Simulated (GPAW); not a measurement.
## HfTe2 in GPAW: convergence with k mesh

Crystal: HfTe2.

```
CELL_PARAMETERS angstrom
3.99240 0.00000 0.00000
-1.99620 3.45752 0.00000
0.00000 0.00000 7.03236
ATOMIC_POSITIONS crystal
Hf 0.00000 0.00000 0.00000
Te 0.66667 0.33333 0.75270
Te 0.33333 0.66667 0.24730
```

The cell is a database's computed one.

```yaml
Program: GPAW 26.7.0
Task: convergence study
Functional: PBE
Potentials_or_basis: GPAW PAW data sets (gpaw-data 1.2.1)
Cutoff: 600 eV
Basis: pw
k_mesh: 2 × 2 × 1
Occupations: fermi-dirac, width 0.05 eV
Spin: no spin polarisation
```

These are the settings of the first run; the series varies k mesh, with any setting tied to it.

Hardware: 1 thread of Arm Neoverse V1, with other jobs on the host.

The values tried are 2 × 2 × 1, 3 × 3 × 2, 4 × 4 × 2, 5 × 5 × 3, 6 × 6 × 3, 7 × 7 × 4, 8 × 8 × 4, 10 × 10 × 5, loosest first. From which on does the energy stay within 1 meV/atom of the tightest run that finished?

From 8 × 8 × 4 on.

```csv
k mesh,"energy less the tightest run, at zero smearing (meV/atom)",pressure (GPa),largest force (eV/Å),SCF cycles,CPU time (s),peak memory (GiB)
2 × 2 × 1,506.31,1.72,0.412,11,5.8,0.16
3 × 3 × 2,131.74,0.87,0.177,10,11,0.17
4 × 4 × 2,43.14,0.41,0.278,10,13,0.17
5 × 5 × 3,17.84,0.40,0.239,10,18,0.18
6 × 6 × 3,8.22,0.48,0.219,10,25,0.19
7 × 7 × 4,2.71,0.49,0.211,10,39,0.21
8 × 8 × 4,1.00,0.52,0.203,10,48,0.23
10 × 10 × 5,0.00,0.56,0.196,10,78,0.27
```

Against the tightest run, the pressure stays within 0.1 GPa from 6 × 6 × 3 on. Not settled before the last step: the largest force (to 0.005 eV/Å). Meshes of other sizes hit other points, so gaps and Fermi surfaces needn't settle smoothly. The tightest run that finished is the yardstick and may itself not be fully converged.

Caveat, for the tightest run too: this functional lacks dispersion, which binds the layers, so the pressure and a relaxed spacing across them are unreliable. The run has no spin-orbit coupling, so splittings on Hf, Te are missing.
